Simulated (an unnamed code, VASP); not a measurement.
**TiS: VASP beside the unnamed code**

The input run.py:

```python
from ase.calculators.vasp import Vasp
from ase.dft.bandgap import bandgap
from ase.io import read

atoms = read('TiS.xyz')
calc = Vasp(
    directory='calc',
    xc='pbesol',
    pp='PBE',
    setups='recommended',
    pp_version='54',
    prec='Accurate',
    encut=520,
    ediff=1e-06,
    ismear=0,
    sigma=0.1,
    lreal=False,
    lasph=True,
    nelm=60,
    algo='Normal',
    isif=2,
    lwave=False,
    lcharg=False,
    kpts=[9, 9, 8],
    gamma=True,
)
atoms.calc = calc

print('energy (eV):', atoms.get_potential_energy())
print('free energy (eV):', atoms.get_potential_energy(force_consistent=True))
print('forces (eV/A):')
print(atoms.get_forces())
print('stress (eV/A^3, Voigt):', atoms.get_stress())
print('Fermi level (eV):', calc.get_fermi_level())
gap, top, bottom = bandgap(calc)
print('band gap (eV):', gap, 'from (spin, k, band)', top, 'to', bottom)
```

The input TiS.xyz:

```xyz
2
Lattice="3.2671707815 0.0000000000 0.0000000000 -1.6335853908 2.8294528953 0.0000000000 0.0000000000 0.0000000000 3.2170621100" Properties=species:S:1:pos:R:3 pbc="T T T"
Ti     1.6335853909      0.9431509650      0.0000000000
S      0.0000000000      0.0000000000      1.6085310550
```

Contents of input.yaml:

```yaml
crystal:
  lattice:
    - [3.2671707815, 0.0, 0.0]
    - [-1.6335853908, 2.8294528953, 0.0]
    - [0.0, 0.0, 3.21706211]
  atoms:
    - { symbol: Ti, position: [0.6666666667, 0.3333333333, 0.0] }
    - { symbol: S, position: [0.0, 0.0, 0.5] }
hamiltonian:
  xc: pbesol
  pseudopotentials: { kind: paw }
kpoints:
  mp_grid: { grid: [9, 9, 8] }
scf:
  occupations: { method: gaussian, width: 0.1 }
output:
  forces: true
  stress: true
  eigenvalues: true
```

The cell comes from a database or a generator and needn't be the stable form of this composition.

Alike in both runs: task single point; functional PBEsol; k mesh 9 × 9 × 8; occupations gaussian, width 0.1 eV; no spin polarisation.

|  | VASP | unnamed code |
| --- | --- | --- |
| version | VASP 6.6.1 | unnamed code |
| potentials or method | VASP PAW PBE potentials, release 54 (Ti_sv, S) | unnamed-code PAW |
| plane-wave cutoff (eV) | 520 | 420 |
| valence electrons in the cell | 18 | 18 |

|  | VASP | unnamed code | unnamed code less VASP |
| --- | --- | --- | --- |
| gap on the k mesh at the Fermi level (eV) | none | none | - |
| pressure (GPa) | -5.4 | -5.5 | -0.16 |
| largest component of the traceless stress (GPa) | 0.52 | 0.61 | +0.086 |

A gap of «none» marks a metal or a gap that the smearing closes. With one functional, cell and mesh, what is left measures potentials, basis and numerics.

Caveats: the PAW data sets were made with another functional, which shifts forces and pressure a little (VASP); the PAW data sets come from PBE, with cores solved anew for the run's functional, which leaves a small shift of forces and pressure (unnamed code).

How long it took:

|  | VASP | unnamed code |
| --- | --- | --- |
| wall time | not given | 2.1 s |
| run on | 1 core | 1 thread |
| processor | Intel Xeon 6975P-C (Granite Rapids) | Intel Xeon at 2.3 GHz |
| launch command | `python run.py` | `dft run input.yaml --threads 1 --pin off --max-ram 3584MiB --backend cpu --events-out ev --progress --plain --runs-dir out` |

Each run was timed once on a host shared with other jobs, which can slow it. A time includes anything else that the run computed. The unnamed code was a development build. These times show the scale of the cost.
